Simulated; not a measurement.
Two runs on CuS

The cell is the one relaxed in the Materials Project (mp-558139), not relaxed further here; entries there can be hypothetical.

First run: DFT, r2SCAN, all-electron LAPW, scalar-relativistic.

Command: `dft run input.yaml --threads 1 --pin off --max-ram 4096MiB --backend cpu --events-out ev --progress --plain --runs-dir out` The run took 100 s on 1 thread of Arm Neoverse V1 (shared host).

```yaml
crystal:
  lattice:
    - [3.3432020598, 0.0, 0.0]
    - [-1.6716010299, 2.8952979137, 0.0]
    - [0.0, 0.0, 6.17982]
  atoms:
    - { symbol: Cu, position: [0.6666666667, 0.3333333333, 0.25] }
    - { symbol: Cu, position: [0.3333333333, 0.6666666667, 0.75] }
    - { symbol: S, position: [0.0, 0.0, 0.5] }
    - { symbol: S, position: [0.0, 0.0, 0.0] }
kpoints:
  mp_grid: { grid: [13, 13, 6] }
  band_path:
    path:
      - [0.0, 0.0, 0.0]
      - [0.5, 0.0, 0.0]
      - [0.3333333333, 0.3333333333, 0.0]
      - [0.0, 0.0, 0.0]
      - [0.0, 0.0, 0.5]
      - [0.5, 0.0, 0.5]
      - [0.3333333333, 0.3333333333, 0.5]
      - [0.0, 0.0, 0.5]
      - [0.5, 0.0, 0.5]
    npoints: 14
scf:
  occupations: { method: fermi_dirac, width: 0.03 }
hamiltonian:
  xc: r2scan
  pseudopotentials: { kind: all_electron, lapw: { basis_error: 0.001 } }
output:
  forces: true
  stress: true
  eigenvalues: true
  fatbands: true
  populations: true
  dos: { projected: true, de: 0.2, e_range: [-14, 8] }
```

Result: converged; pressure -1.35 GPa; no gap on the k mesh; 10 SCF iterations.

The input is then changed:

```diff
@@ -28,10 +28,9 @@
   xc: r2scan
   pseudopotentials: { kind: all_electron, lapw: { basis_error: 0.001 } }
+  hubbard: { sites: [{ species: Cu, l: d, u_eff: 3.0 }], double_counting: amf }
 output:
   forces: true
   stress: true
   eigenvalues: true
-  fatbands: true
   populations: true
-  dos: { projected: true, de: 0.2, e_range: [-14, 8] }
```

**Question.** Predict the outcome of the changed run.

**Answer.** It converged; pressure -1.33 GPa; no gap on the k mesh; 11 SCF iterations.
